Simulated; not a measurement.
An input:

```yaml
crystal:
  lattice:
    - [0.0, 2.5422164298, 2.5422164298]
    - [2.5422164298, 0.0, 2.5422164298]
    - [2.5422164298, 2.5422164298, 0.0]
  atoms:
    - { symbol: Th, position: [0.0, 0.0, 0.0] }
hamiltonian:
  xc: lda
  pseudopotentials:
    kind: paw
    paw:
      Th: "pseudopotentials/Th.paw"
basis:
  ecutwfc: 420
  fft_grid_basis: typed
kpoints:
  mp_grid: { grid: [15, 15, 15], shift: [0, 0, 0] }
magnetization:
  spin_polarized: false
scf:
  occupations: { method: fermi_dirac, width: 0.1 }
  lower_state_search: "off"
output:
  stress: true
```

Output

```
Warning: the record states the generating functional pbe (its physics header spells it `PBE`), which answers neither for hamiltonian.xc's functional nor for the lda family's — results may be inconsistent (PPs are generated against a specific XC)
Engine: dft, x86_64-unknown-linux-gnu
Pseudopotentials: kind: paw
Pseudopotential: Th, paw, valence charge 12, recommended cutoff 420 eV (normal) 
Functional definition: SPW92
  exchange = slater_x
  correlation = pw_c
Crystal: 1 atoms, lattice volume = 32.860 Å³
Basis set: ecut = 420 eV, 645 PW (Γ)
Bands: 10, of which v1, the nominal top of the filled ones, is band 6 counted from 1 (5 counted from 0)
Symmetry: 48 space group operations
Space group: Fm-3m (ITA 225), of the structure as read, at distance tolerance 3.2e-5 Å
k-points: 120 of 3375
Non-local potential: Th, projectors of the file, l = 0: 3, l = 1: 2, l = 2: 2, l = 3: 3
PAW form: soft (Blöchl's): semilocal exchange-correlation on the pseudo side does not see the compensation charge
PAW frozen core: Th, regenerated for the run's functional, and the local potential with it (the file was generated under x = pbe(κ = 0.804, μ = 0.2195149727645171), c = pbe(β = 0.06672455060314922))
PAW one-centre angular grid: Th, 590 points (default); XC on 64 Gauss nodes
Initial density: superposition of atomic densities (neutral atoms: chi_scale 0, normalization atom), corrected by the library's trained network
Initial wavefunctions: pseudopotential atomic-orbital guess
Functional: x = slater, c = lda
SCF iter   1: F=—  HF=-12872.340346 eV  |F-HF|=—  |Δ(HF+E_count)|=         —  Δρ=6.95e-3  dr2=1.15e-2  ethr=1.77e-3  ⟨swp⟩=4.1  Hψ=5993  notcnv=0
SCF iter   2: F=—  HF=-12872.337780 eV  |F-HF|=—  |Δ(HF+E_count)|=   2.57e-3  Δρ=3.53e-3  dr2=2.77e-3  ethr=9.61e-5  ⟨swp⟩=2.6  Hψ=2830  notcnv=0
SCF iter   3: F=—  HF=-12872.337004 eV  |F-HF|=—  |Δ(HF+E_count)|=   7.76e-4  Δρ=2.77e-4  dr2=1.41e-5  ethr=2.31e-5  ⟨swp⟩=2.0  Hψ=2244  notcnv=0
SCF iter   4: F=—  HF=-12872.337014 eV  |F-HF|=—  |Δ(HF+E_count)|=   1.00e-5  Δρ=5.96e-5  dr2=1.01e-6  ethr=1.18e-7  ⟨swp⟩=2.0  Hψ=1925  notcnv=0
iter 5 did not close the SCF: its close was put off for the readings that it lacked (scf_convergence_deferred on its scf_iter line)
SCF iter   5: F=-12872.337014 eV  HF=-12872.337014 eV  |F-HF|=5.52e-9  |Δ(HF+E_count)|=   1.97e-7  Δρ=9.17e-6  dr2=8.53e-9  ethr=8.39e-9  ⟨swp⟩=2.3  Hψ=1962  notcnv=0
SCF iter   6: F=-12872.337014 eV  HF=-12872.337014 eV  |F-HF|=1.36e-10  |Δ(HF+E_count)|=   5.76e-9  Δρ=6.67e-7  dr2=1.68e-10  ethr=7.11e-11  ⟨swp⟩=2.2  Hψ=4328  notcnv=0
SCF 1 converged in 6 iterations: F = -12872.337014 eV  dr2 = 1.68e-10
SCF converged after 6 iterations
Free energy (F): -12872.337014 eV
Harris-Foulkes:  -12872.337014 eV  (|F-HF|=1.36e-10)
Internal energy: -12872.287961 eV  (E = F + TS)
E sigma→0 (E₀):  -12872.312488 eV
Entropy (-TS):   -0.049053 eV (-49.053 meV/atom)
Fermi energy:    15.095277 eV
--- Per-component energies (eV) ---
  E_band       = -7.599030
  E_kinetic    = 225.057502
  E_local      = -329.965149  (includes V_loc(G=0)·N_el)
  E_nonlocal   = 162.111985
  E_hartree    = 81.350671
  E_xc         = -385.659573
  E_vxc        = -178.269777  (∫ρ·V_xc dr)
  E_paw        = -11690.518044  (= ΣΔE_a)
  E_vpaw       = -49.234718  (= ΣTr[D̂ρ^β])
  E_aug_tail   = -0.000001  (compensation charges beyond the density's cutoff)
  E_ewald      = -934.906232
  E_core_change = 0.240879  (= ΣΔE_core)
  E_smearing   = -0.049053  (= −TS)
  E_closure    = -0.000000  (closes the sum)
  Σ components = -12872.337014   (vs F -12872.337014, Δ=0.00e0)
--- Stress (GPa, compression-positive) ---
       -5.739580       0.000000       0.000000
        0.000000      -5.739580       0.000000
       -0.000000      -0.000000      -5.739580
  P = ⅓ Tr σ = -5.7396 GPa (-57.396 kbar)
```

Launched by

```sh
dft run input.yaml --threads 2 --pin off --max-ram 5120MiB --backend cpu --events-out ev --progress --plain --runs-dir out
```

On 2 threads of AMD EPYC 9R45 96-Core Processor (Zen 5) (shared host) this took about 0.57 s of wall time and 0.97 s of CPU time, with 0.37 GiB at the peak.
